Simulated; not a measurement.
# Calculated ¹¹⁹Sn Mössbauer parameters for La₃AgSnS₇

Cell: a computed structure from the Materials Project (it need not be an observed phase), atoms as given.

```cif
data_La3AgSnS7
_symmetry_space_group_name_H-M 'P6_3'
_symmetry_Int_Tables_number 173
_cell_length_a 10.4768
_cell_length_b 10.4768
_cell_length_c 6.0714
_cell_angle_alpha 90.000
_cell_angle_beta 90.000
_cell_angle_gamma 120.000
loop_
_atom_site_label
_atom_site_type_symbol
_atom_site_symmetry_multiplicity
_atom_site_Wyckoff_symbol
_atom_site_fract_x
_atom_site_fract_y
_atom_site_fract_z
La La 6 c 0.3588 0.2269 0.5819
Ag Ag 2 a 0.0000 0.0000 0.5025
Sn Sn 2 b 0.6667 0.3333 0.1575
S11 S 6 c 0.1664 0.8987 0.5552
S17 S 6 c 0.0937 0.5778 0.8278
S23 S 2 b 0.6667 0.3333 0.7657
```

One atom of each set is listed.

Level of theory: DFT, r2SCAN, plane waves and PAW, scalar-relativistic, 500 eV cutoff, Γ-centred 3×3×5 k-points, Fermi–Dirac smearing 0.02 eV.

Isomer shifts (against SnO₂) follow from the electron density at the nucleus, δ = α(ρ − ρ₀), with α = 0.093 mm s⁻¹ a₀³ and ρ₀ = 183072.84 a₀⁻³ from a line fitted to 8 measured compounds at this level of theory (rms miss 0.14 mm/s). ΔE_Q = ½eQV_zz(1 + η²/3)^½ with Q = -0.132 b for the 23.9 keV state.

Question: What would the ¹¹⁹Sn spectrum's parameters be?

Answer: 

| site | atoms | first shell | ρ − ρ₀ (a₀⁻³) | δ (mm/s) | ΔE_Q (mm/s) | η |
| --- | --- | --- | --- | --- | --- | --- |
| Sn | 2 | 4 S at 2.38–2.43 Å | 14.5 | 1.35 | 0.33 | 0.00 |

The shift of Sn is between ionic Sn(IV) and covalent tin.

The largest force is 0.3 eV/Å, so the atoms aren't at the calculated equilibrium and relaxing them would move these values. Without spin–orbit coupling (the program notes it for Sn) the gradients can shift by some per cent, and by up to a factor of two, as the program warns. With these PAW files V_zz is typically within 2 to 3 % of all-electron values, but misses above 10 % occur on Sn.

The run took 4.9 min of wall time (4.9 min of CPU time) and 2.1 GiB at its peak, on 1 thread of Arm Neoverse V1 (aarch64; 8 cores open to the job, memory cap 2.5 GiB, no GPU), a shared host with a load of 0.6 a core.
